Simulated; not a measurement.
LaMg (Pm-3m), elastic constants by finite strains: input and output

Method: PBEsol, all-electron LAPW, scalar-relativistic.

Cell and atoms were relaxed beforehand by PAW with this functional.

Command line:

```sh
dft run input.yaml --threads 1 --pin off --max-ram 2560MiB --backend cpu --events-out ev --progress --plain --runs-dir out
```

input.yaml:

```yaml
crystal:
  lattice:
    - [3.90908646499, 0.0, 0.0]
    - [0.0, 3.90908646499, 0.0]
    - [0.0, 0.0, 3.90908646499]
  atoms:
    - { symbol: La, position: [0.5, 0.5, 0.5] }
    - { symbol: Mg, position: [0.0, 0.0, 0.0] }
kpoints:
  mp_grid: { grid: [10, 10, 10] }
scf:
  occupations: { method: fermi_dirac, width: 0.08 }
hamiltonian:
  xc: pbesol
  pseudopotentials: { kind: all_electron, lapw: { basis_error: 0.001 } }
elastic:
  mode: relaxed_ion
  stencil: two_point
  amplitude: 0.003
```

The program printed:

```
Warning: RAYON_NUM_THREADS=1 ignored (pool sized by the plan → 1); use --threads N
LAPW: plane waves up to 5.854 Å⁻¹, error target 1.0e-3 eV per atom; small_component_spin mean_spin; Mg in spheres of 1.486 Å, 10 of its electrons in bands, Dirac shells []; La in spheres of 1.798 Å, 27 of its electrons in bands, ...
Engine: dft, aarch64-unknown-linux-gnu
Pseudopotentials: kind: all_electron
Pseudopotential: La, LAPW, valence charge 27, lapw/all_electron/scalar/gaussian/La, Koelling and Harmon's equation, gaussian nucleus
Pseudopotential: Mg, LAPW, valence charge 10, lapw/all_electron/scalar/gaussian/Mg, Koelling and Harmon's equation, gaussian nucleus
Functional definition: PBEsol
  exchange = pbesol_x
  correlation = pbesol_c
Crystal: 2 atoms, lattice volume = 59.735 Å³
Basis set: ecut = 130.560076748971 eV, 203 PW (Γ), exchange–correlation at level 2
Bands: 23, of which v1, the nominal top of the filled ones, is band 19 counted from 1 (18 counted from 0)
Symmetry: 48 space group operations
Space group: Pm-3m (ITA 221), of the structure as read, at distance tolerance 3.9e-5 Å
k-points: 56 of 1000
Non-local potential: La, projectors of the file, none
Non-local potential: Mg, projectors of the file, none
Initial density: superposition of atomic densities (chi_scale 0.1, normalization cell, long waves kept (reshape's long-wave potential 0.00 eV rms))
Initial wavefunctions: plane waves of lowest kinetic energy (no species holds an atomic orbital)
Functional: x = pbesol(κ = 0.804, μ = 0.12345679012345678), c = pbesol(β = 0.046)
iter 1 solved again at ethr=2.73e-4 eV; its pass at ethr=1.00e-1 eV (dr2=1.01e-1 eV) is discarded
SCF iter   1: F=—  HF=-236459.327548 eV  |F-HF|=—  |Δ(HF+E_count)|=         —  Δρ=9.09e-3  dr2=1.01e-1  ethr=2.73e-4  ⟨swp⟩=2.7  Hψ=8436  notcnv=0
preconditioner: auto → Kerker (q_TF=auto, 2.519 Å⁻¹)  [metal: Δε(μ)=0.069 eV  Ē_g=2.740 eV  σ=0.080 eV  W_gap=0.20  n_scr=18 (ndim 8)  ℏωp=10.7 eV  f_vac=0.000  D(μ)=1.73/eV (n_scr^D=18)]
[... 98 lines left out ...]
--- Forces (eV/Å), atoms counted from 1 ---
  atom   1  La     0.00000000    -0.00000000     0.00000000
  atom   2  Mg    -0.00000000     0.00000000     0.00000000
  max |Σ_I F_I| component: 2.55e-30 eV/Å
--- Stress (GPa, compression-positive) ---
        0.026960       0.000000       0.000000
        0.000000       0.026960       0.000000
        0.000000       0.000000       0.026960
  P = ⅓ Tr σ = 0.0270 GPa (0.270 kbar)
--- Elastic constants: 2 strain directions × 2 members + reference (group order 48) ---
  dense FFT box of the reference and of every strained cell: 16×16×16
  strains applied: 11, 23; error gains: componentwise 1.00 (the most a stress slope's error grows in a printed constant), spectral 1.73 (1 for all six strains in a standard setting)
  C = ∂σ_k/∂η_j (tension-positive GPa; Voigt order 11 22 33 23 13 12):
        48.464     30.383     30.383     -0.000     -0.000     -0.000
        30.383     48.464     30.383     -0.000     -0.000     -0.000
        30.383     30.383     48.464     -0.000     -0.000     -0.000
        -0.000     -0.000     -0.000     39.403      0.000      0.000
         0.000      0.000     -0.000      0.000     39.403      0.000
         0.000     -0.000      0.000      0.000      0.000     39.403
  reference stress σ⁰ (GPa):     -0.027     -0.027     -0.027     -0.000      0.000     -0.000
  no Pulay correction (none for the plane-wave cutoff is built on LAPW): the batch's stresses and constants are at fixed plane waves
  C* (energy form; C + prestress term) asymmetry max|C*_kj − C*_jk| = 2.487e-14 GPa — a small one proves nothing (zero by symmetry where the batch's group is 432, −43m or m−3m); a large one is finite-difference/SCF noise where ...
  moduli (Voigt/Reuss/Hill, GPa): K = 36.41/36.41/36.41   G = 27.26/16.81/22.04   E = 55.01   ν = 0.248
  mechanically stable: yes (min eigenvalue of sym C = 18.08 GPa)
  where every solve meets its electron count the energy-path curvature estimates C_jj along a normal strain and C_jj − ¼(σ⁰_aa + σ⁰_bb) along a shear (ab), closely only under elastic.basis: deformed
  strain η (Voigt 11):  stress-route row diagonal C_11 = 48.46 GPa, energy-path curvature d²(F+E_count)/dδ²/Ω₀ = 48.46 GPa
         δ    σ_11 (GPa)             F (eV)   n_scf  n_hpsi   n_pw
    -3.000e-3      -0.1733     -236459.2660049      10  122337    216   relax 0 steps, max|allowed force component| 1.28e-30 eV/Å
     3.000e-3       0.1175     -236459.2660660      11  131882    216   relax 0 steps, max|allowed force component| 3.85e-34 eV/Å
  strain η (Voigt 23):  stress-route row diagonal C_44 = 39.40 GPa, energy-path curvature d²(F+E_count)/dδ²/Ω₀ = 39.42 GPa
         δ    σ_23 (GPa)             F (eV)   n_scf  n_hpsi   n_pw
    -3.000e-3      -0.1182     -236459.2660506       9  169273    216   relax 0 steps, max|allowed force component| 1.28e-30 eV/Å
     3.000e-3       0.1182     -236459.2660506       9  168795    216   relax 0 steps, max|allowed force component| 1.06e-30 eV/Å
```

The run converged.

**Elastic constants**

Elastic constants of a crystal by Kohn-Sham DFT: slopes of the stress over finite engineering strains of the given cell, Voigt indices, Cartesian axes as in the input.

```
Pressure at rest         : 0.027 GPa
Least elastic eigenvalue : 18.08 GPa
Elastically stable       : yes
```

| index | elastic (GPa) |
| --- | --- |
| 11 | 48.46 |
| 12 | 30.38 |
| 44 | 39.4 |

### Elastic moduli

Hill averages of a grain aggregate, Debye temperature from the mean sound speed over directions.

| Property | Result |
| --- | --- |
| Bulk modulus | 36.41 GPa |
| Shear modulus | 22.04 GPa |
| Young modulus | 55.01 GPa |
| Poisson ratio | 0.2482 |
| Bulk over shear modulus | 1.652 |
| Elastic anisotropy index | 3.105 |
| Least young modulus | 25.05 GPa |
| Largest young modulus | 86.87 GPa |
| Longitudinal sound speed | 3808 m/s |
| Transverse sound speed | 2204 m/s |
| Elastic debye temperature | 224.7 K |
| Linear compressibility (x, y, z) | 9.155, 9.155, 9.155 1/TPa |
| Zener ratio | 4.358 |
| Cauchy pressure | -9.02 GPa |

### Strained cells

Stress of each strained cell less that at rest, tension positive.

```tsv
strain component	strain	stress xx (GPa)	stress yy (GPa)	stress zz (GPa)	stress yz (GPa)	stress xz (GPa)	stress xy (GPa)	relaxation steps
xx	-0.003	-0.1463	-0.0917	-0.0917	0	0	0	0
xx	0.003	0.1444	0.0905	0.0905	0	0	0	0
yz	-0.003	-0.0003	-0.0003	-0.0003	-0.1182	0	0	0
yz	0.003	-0.0003	-0.0003	-0.0003	0.1182	0	0	0
```

Known limits: responses of metals move with mesh and smearing.

Cost: 95 s on 1 thread of Arm Neoverse V2, on a shared host, peak memory 0.52 GiB.
